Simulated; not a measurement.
**TaC: response to a displaced atom**

Aim: deform TaC (atom 2 (C) moved by (0.085, 0.085, 0.000) Å) and compute stress, forces and field gradients with LAPW, PAW and all-electron datasets made for the crystal.

Method: DFT PBE, scalar-relativistic.

**1. The structure to begin with**

The structure is cubic, space group Fm-3m (No. 225). Conventional cell: a = 4.454 Å, b = 4.454 Å, c = 4.454 Å, α = 90.00°, β = 90.00°, γ = 90.00°. Ta (site symmetry m-3m) is surrounded by 6 C at 2.23 Å. Around C (site symmetry m-3m) lie 6 Ta at 2.23 Å.

Structure file:

```
Ta C
1.0
     0.00000    2.22700    2.22700
     2.22700    0.00000    2.22700
     2.22700    2.22700    0.00000
Ta C
1 1
Cartesian
  0.0000 0.0000 0.0000
  2.2270 2.2270 2.2270
```

Atoms are numbered in the order of the input: Ta1, C2.

**2. After the deformation**

Space group Fm-3m before, Imm2 after.

**3. Full-potential LAPW**

Contents of input.yaml:

```yaml
crystal:
  lattice:
    - [0.0, 2.227, 2.227]
    - [2.227, 0.0, 2.227]
    - [2.227, 2.227, 0.0]
  atoms:
    - { symbol: Ta, position: [0.0, 0.0, 0.0] }
    - { symbol: C, position: [0.5, 0.5, 0.5381019308] }
kpoints:
  mp_grid: { grid: [13, 13, 13] }
scf:
  occupations: { method: fermi_dirac, width: 0.08 }
hamiltonian:
  xc: pbe
  pseudopotentials: { kind: all_electron, lapw: { basis_error: 0.00025 } }
output:
  forces: true
  stress: true
  eigenvalues: true
```

What it wrote (excerpt; [...] marks lines left out):

```text
LAPW: plane waves up to 10.472 Å⁻¹, error target 2.5e-4 eV per atom; small_component_spin mean_spin; C in spheres of 0.879 Å, 6 of its electrons in bands, Dirac shells []; Ta in spheres of 1.265 Å, 45 of its electrons in bands, Dirac shells []
[...]
Pseudopotentials: kind: all_electron
Pseudopotential: Ta, LAPW, valence charge 45, Koelling and Harmon's equation, gaussian nucleus
Pseudopotential: C, LAPW, valence charge 6, Koelling and Harmon's equation, gaussian nucleus
Functional definition: PBE
[...]
Crystal: 2 atoms, lattice volume = 22.090 Å³
Basis set: ecut = 417.84464777010413 eV, 411 PW (Γ), exchange–correlation at level 2
Bands: 31, of which v1, the nominal top of the filled ones, is band 26 counted from 1 (25 counted from 0)
Symmetry: 4 space group operations
Space group: Imm2 (ITA 44), of the structure as read, at distance tolerance 2.8e-5 Å
k-points: 343 of 2197 (time reversal used)
[...]
SCF iter   1: F=—  HF=-425609.144202 eV  |F-HF|=—  |Δ(HF+E_count)|=         —  Δρ=1.43e-1  dr2=5.95e0  ethr=1.17e-2  ⟨swp⟩=2.0  Hψ=65903  notcnv=0
[...]
the basis was enlarged: its passes take 873.9 KiB over the memory plan, 1 of 1 planned eigensolver slots
[...]
SCF iter  10: F=-425607.069666 eV  HF=-425607.069666 eV  |F-HF|=7.51e-9  |Δ(HF+E_count)|=   1.04e-7  Δρ=2.04e-5  dr2=6.49e-8  ethr=1.01e-9  ⟨swp⟩=3.0  Hψ=32030  notcnv=0
[...]
SCF converged after 10 iterations
Free energy (F): -425607.069666 eV
[...]
E sigma→0 (E₀):  -425607.064124 eV
Entropy (-TS):   -0.011084 eV (-5.542 meV/atom)
Fermi energy:    25.133111 eV
[...]
--- Forces (eV/Å), atoms counted from 1 ---
  atom   1  Ta     1.07272684     1.07272684     0.00000000
  atom   2  C     -1.07272046    -1.07272046     0.00000000
[...]
--- Stress (GPa, compression-positive) ---
        8.170525      -0.232863       0.000000
       -0.232863       8.170525       0.000000
        0.000000       0.000000       4.432782
  P = ⅓ Tr σ = 6.9246 GPa (69.246 kbar)
--- Band table (eV; the first three rows and the last of 343) ---
[...]
```

Run time: 1.9 min. Hardware: 1 thread, shared host.

Result: pressure 6.92 GPa; no gap; largest force 1.517 eV/Å.

**4. Frozen-core PAW**

input.yaml, as its differences from that of step 3:

```diff
@@ -14,3 +14,3 @@
   xc: pbe
-  pseudopotentials: { kind: all_electron, lapw: { basis_error: 0.00025 } }
+  pseudopotentials: { kind: paw }
 output:
@@ -19 +19,2 @@
   eigenvalues: true
+  efg: { contact_densities: true }
```

What it wrote (excerpt; [...] marks lines left out):

```text
Ta: output.efg is read without spin–orbit coupling, which moves field gradients at and beside such atoms by some per cent and up to a factor of two; PAW files take it under magnetization.noncollinear and magnetization.spin_orbit
[...]
Pseudopotentials: kind: paw
Pseudopotential: Ta, paw, valence charge 13, recommended cutoff 420 eV (normal)
Pseudopotential: C, paw, valence charge 4, recommended cutoff 420 eV (normal)
[... 1 set-up line as earlier in the session ...]
[...]
Crystal: 2 atoms, lattice volume = 22.090 Å³
Basis set: ecut = 420 eV, 411 PW (Γ), exchange–correlation on 48×48×48 points (8 copies of the dense FFT grid, shifted against one another)
Bands: 13, of which v1, the nominal top of the filled ones, is band 9 counted from 1 (8 counted from 0)
[... 2 set-up lines as earlier in the session ...]
[...]
--- Forces (eV/Å), atoms counted from 1 ---
  atom   1  Ta     1.08008321     1.08008321     0.00000000
  atom   2  C     -1.08006787    -1.08006787     0.00000000
[...]
--- Stress (GPa, compression-positive) ---
        8.279835      -0.239917       0.000000
       -0.239917       8.279835       0.000000
        0.000000       0.000000       4.507165
  P = ⅓ Tr σ = 7.0223 GPa (70.223 kbar)
--- PAW observables at the nuclei: V_zz in 10²¹ V/m², potentials from the cell's mean, atoms counted from 1 ---
  atom   1  Ta V_zz =    -1.401907   η = 0.2417   by run symmetry: allowed
            electrostatic potential = -14500.470181 V   contact ρ = 8154448.688584 e/Å³
  atom   2  C  V_zz =    -0.130985   η = 0.1408   by run symmetry: allowed
            electrostatic potential = -430.908120 V   contact ρ = 868.498598 e/Å³
--- Band table (eV; the first three rows and the last of 343) ---
  k-point 0: bands = ["-48.6855", "-14.9689", "-14.9642", "-14.9563", "5.2410", "18.1629", "18.2118", "18.7081", "18.9661", "19.8511", "20.1085", "21.0579", "21.3626"]
[...]
```

Wall time 6.8 s (1 thread, shared host).

Result: pressure 7.02 GPa; no gap; largest force 1.527 eV/Å; Vzz Ta1 -1.40 (η = 0.24), C2 -0.13 (η = 0.14) (10²¹ V/m²).

**5. All-electron PAW on datasets made for the crystal**

input.yaml, as its differences from that of step 4:

```diff
@@ -14,3 +14,3 @@
   xc: pbe
-  pseudopotentials: { kind: paw }
+  pseudopotentials: { kind: all_electron, datasets: crystal }
 output:
```

What it wrote (excerpt; [...] marks lines left out):

```text
[...]
band count auto-derived: 22 (N_el = 31.0; filled up to band 16; 20 by the electrons, moments and atoms)
Ta: output.efg is read without spin–orbit coupling, which moves field gradients at and beside such atoms by some per cent and up to a factor of two; PAW files take it under magnetization.noncollinear and magnetization.spin_orbit
[...]
[... 1 set-up line as earlier in the session ...]
Pseudopotential: Ta, paw, valence charge 27, recommended cutoff 480 eV (normal), Koelling and Harmon's equation, gaussian nucleus
Pseudopotential: C, paw, valence charge 4, recommended cutoff 480 eV (normal), Koelling and Harmon's equation, gaussian nucleus
[... 1 set-up line as earlier in the session ...]
[...]
Crystal: 2 atoms, lattice volume = 22.090 Å³
Basis set: ecut = 480 eV, 531 PW (Γ), exchange–correlation on 48×48×48 points (8 copies of the dense FFT grid, shifted against one another)
[...]
  atom   1  Ta     1.07267112     1.07267112     0.00000000
  atom   2  C     -1.07270889    -1.07270889     0.00000000
[...]
--- Stress (GPa, compression-positive) ---
        8.171589      -0.232850       0.000000
       -0.232850       8.171589       0.000000
        0.000000       0.000000       4.434037
  P = ⅓ Tr σ = 6.9257 GPa (69.257 kbar)
--- PAW observables at the nuclei: V_zz in 10²¹ V/m², potentials from the cell's mean, atoms counted from 1 ---
  atom   1  Ta V_zz =    -1.306132   η = 0.2773   by run symmetry: allowed
            electrostatic potential = -14500.283650 V   contact ρ = 8150588.348809 e/Å³
  atom   2  C  V_zz =    -0.137350   η = 0.1614   by run symmetry: allowed
            electrostatic potential = -430.914099 V   contact ρ = 868.647601 e/Å³
--- Band table (eV; the first three rows and the last of 343) ---
  k-point 0: bands = ["-43.5880", "-9.8703", "-9.8660", "-9.8581", "4.6281", "4.6304", "4.6308", "4.6327", "4.6761", "4.6789", "4.6796", "10.3522", "23.2768", "23.3255", "23.8184", "24.0821", "24.9635", "25.2220", "26.1658", "26.4703"]
[...]
```

It took 63 s on 1 thread, shared host.

Result: pressure 6.93 GPa; no gap; largest force 1.517 eV/Å; Vzz Ta1 -1.31 (η = 0.28), C2 -0.14 (η = 0.16) (10²¹ V/m²).

**6. Side by side**

Stress (GPa, compression positive):

| method | xx | yy | zz | yz | xz | xy |
| --- | --- | --- | --- | --- | --- | --- |
| LAPW | 8.17 | 8.17 | 4.43 | 0.00 | 0.00 | -0.23 |
| PAW | 8.28 | 8.28 | 4.51 | 0.00 | 0.00 | -0.24 |
| crystal datasets | 8.17 | 8.17 | 4.43 | 0.00 | 0.00 | -0.23 |

Forces (eV/Å):

| atom | LAPW x | LAPW y | LAPW z | PAW x | PAW y | PAW z | crystal datasets x | crystal datasets y | crystal datasets z |
| --- | --- | --- | --- | --- | --- | --- | --- | --- | --- |
| Ta1 | 1.073 | 1.073 | 0.000 | 1.080 | 1.080 | 0.000 | 1.073 | 1.073 | 0.000 |
| C2 | -1.073 | -1.073 | 0.000 | -1.080 | -1.080 | 0.000 | -1.073 | -1.073 | 0.000 |

| method | pressure (GPa) | largest force (eV/Å) | Vzz Ta1 (10²¹ V/m²) | Vzz C2 (10²¹ V/m²) | SCF cycles, all passes | time |
| --- | --- | --- | --- | --- | --- | --- |
| LAPW | 6.92 | 1.517 | – | – | 10 | 1.9 min |
| PAW | 7.02 | 1.527 | -1.40 | -0.13 | 6 | 6.8 s |
| crystal datasets | 6.93 | 1.517 | -1.31 | -0.14 | 10 | 63 s |

**7. What came out**

```
                                 quantity                                           value
                                 pressure  LAPW 6.92, PAW 7.02, crystal datasets 6.93 GPa
largest shear or deviatoric stress (LAPW)                                        2.49 GPa
               force on C2 along the move                                     -1.517 eV/Å
```

In words: The force on C2 points against the move, a stiffness of 12.64 eV/Å² with all periodic images moving together. No run of the undeformed cell stands beside it, so the pressure holds what the given cell had before the change. PAW: stress within 0.11 GPa of LAPW, forces within 7 meV/Å. Crystal datasets: stress within 0.01 GPa of LAPW, forces within 1 meV/Å. Spin-orbit coupling is left out, though the cell holds Ta; in elements this heavy it can shift bands and gaps by tenths of an eV.
